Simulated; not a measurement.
## Energy ranking of Ba2RuO4 structures

The calculation used DFT PBE, scalar-relativistic, plane waves, PAW. All cells share a 420 eV cutoff and Γ-centred k meshes spaced at most about 0.3 Å⁻¹ (about 0.25 or finer for metals, 2π included). Spin is collinear in cells that carry moments; the others ran without spin or lost their moments.

Energies over the elements count from the elements' standard structures at the same level (O₂ as a molecule), with no fitted energy shifts.

Temperature and zero-point effects are left out. The comparison covers the computed candidates alone. The magnetic state reached may not be the lowest.

Invented guesses and database cells were relaxed alike, and ends that match in structure, energy and magnetic state were merged. ΔE counts from the first row. Coordination counts O atoms around Ba and Ru (those within 1.25 times the shortest such distance or 1.15 times the sum of covalent radii; a plus sign parts nearer from farther groups; the shortest distance is added where it is long for a bond; a slash parts the counts of unlike sites). The ends were matched against large subsets of the Crystallography Open Database and the Materials Project, so a missing match doesn't prove that a structure is unreported.

| # | reached from | type and space group | atoms | Å³/atom | coordination | ΔE (meV/atom) | gap on mesh (eV) | moments | in databases |
| --- | --- | --- | --- | --- | --- | --- | --- | --- | --- |
| 1 | a Materials Project cell | K2NiF4, I4/mmm (No. 139) | 7 | 15.5 | Ba 9, Ru 6 | 0 | 0.00 | parallel, 0.7 μB | Materials Project |
| 2 | random cell | P4/mmm (No. 123) | 7 | 20.8 | Ba 4+2/8+8 from 3.3 Å, Ru 4 | 1184 | 0.00 | parallel, 1.4 μB | no match |
| 3 | random cell | P-62m (No. 189) | 7 | 23.8 | Ba 3, Ru 2 | 1328 | 0.00 | parallel, 0.3 μB | no match |
| 4 | random cell | P6/mmm (No. 191) | 7 | 32.1 | Ba 2, Ru 2 | 1616 | 0.00 | none | no match |

The lowest: Space group I4/mmm (No. 139), tetragonal, a = 4.004 Å, c = 13.511 Å. Ba has 9 O at 2.71–2.83 Å and 4 Ru at 3.45 Å; around Ru lie 6 O at 2.00–2.08 Å and 8 Ba at 3.45 Å; around O on a site of symmetry 4mm lie 1 Ru at 2.08 Å and 5 Ba at 2.71–2.83 Å; around O on a site of symmetry mmm lie 2 Ru at 2.00 Å and 4 Ba at 2.80 Å. Its energy over the elements is −2.03 eV/atom. It lies below the elements, which doesn't yet make it stable against other compounds or structures. Materials Project cells can be hypothetical, and an observed structure of this formula, if there is one, may be missing.

```cif
data_structure
_symmetry_space_group_name_H-M 'I4/mmm'
_symmetry_Int_Tables_number 139
_cell_length_a 4.0037
_cell_length_b 4.0037
_cell_length_c 13.5106
_cell_angle_alpha 90.000
_cell_angle_beta 90.000
_cell_angle_gamma 90.000
_cell_volume 216.57
loop_
_atom_site_label
_atom_site_type_symbol
_atom_site_symmetry_multiplicity
_atom_site_Wyckoff_symbol
_atom_site_fract_x
_atom_site_fract_y
_atom_site_fract_z
_atom_site_occupancy
Ba1 Ba 4 e 0.00000 0.00000 0.35469 1
Ru1 Ru 2 a 0.00000 0.00000 0.00000 1
O1 O 4 e 0.00000 0.00000 0.15399 1
O2 O 4 c 0.00000 0.50000 0.00000 1
```

The second: Space group P4/mmm (No. 123), tetragonal, a = 4.625 Å, c = 6.813 Å. Ba on its first site has 8 O at 3.35 Å, 2 Ru at 3.41 Å and 8 O at 4.12 Å; Ba on its second site has 4 O at 2.31 Å, 2 O at 2.68 Å and 4 Ru at 3.27 Å; around Ru lie 4 O at 2.31 Å and 6 Ba at 3.27–3.41 Å; O on a site of symmetry 4mm has 1 O at 1.45 Å, 1 Ba at 2.68 Å and 4 Ba at 3.35 Å; 1 more site not described. Counting O atoms around Ba and Ru, the first has Ba 9, Ru 6 and the second has Ba 4+2/8+8 from 3.3 Å, Ru 4. The second holds O–O pairs (shortest 1.45 Å, as in peroxide); in the first the shortest O–O distance is 2.83 Å. Cells relaxed within their symmetry can be saddle points.

Space group P4/mmm (No. 123). a = 4.625 Å, b = 4.625 Å, c = 6.813 Å, α = 90.00°, β = 90.00°, γ = 90.00°
```tsv
atom	site	symmetry	x	y	z
Ba	1d	4/mmm	0.5000	0.5000	0.5000
Ba	1a	4/mmm	0.0000	0.0000	0.0000
Ru	1c	4/mmm	0.5000	0.5000	0.0000
O	2g	4mm	0.0000	0.0000	0.3936
O	2f	mmm.	0.5000	0.0000	0.0000
```

Some types were kept out of the candidates beforehand, so the set may lack a known form.
